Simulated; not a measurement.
Here is a calculation.

Contents of input.yaml:

```yaml
crystal:
  lattice:
    - [3.086, 0.0, 0.0]
    - [-1.543, 2.6725543961, 0.0]
    - [0.0, 0.0, 3.306]
  atoms:
    - { symbol: Nb, position: [0.0, 0.0, 0.0] }
    - { symbol: B, position: [0.6666666667, 0.3333333333, 0.5] }
    - { symbol: B, position: [0.3333333333, 0.6666666667, 0.5] }
hamiltonian:
  xc: pbe
  pseudopotentials: { kind: paw }
kpoints:
  mp_grid: { grid: [10, 10, 8] }
scf:
  occupations: { method: gaussian, width: 0.011 }
output:
  forces: true
  stress: true
  eigenvalues: true
  write_density: true
  write_potential: true
  elf: true
  volumetric_format: npy
```

Potentials or basis: built-in PAW.

Run with:

```sh
$ dft run input.yaml --threads 2 --pin off --max-ram 5632MiB --backend cpu --events-out ev --progress --plain --runs-dir out
```

Task: What does it give for the band gap on the k mesh?

Result: None (metal or under the smearing width).

Task: Estimate the pressure.

Result: 6.3 GPa.

Stress tensor (GPa, compression positive):
```
6.73 0.00 0.00
0.00 6.73 0.00
0.00 0.00 5.50
```

Run time: the PBE single point behind this (3 atoms in its input) took 0.83 s (wall time) on 2 threads of Intel Xeon Platinum 8488C (Sapphire Rapids), with a peak memory of 0.38 GiB. The host was shared, and the program was a development build.
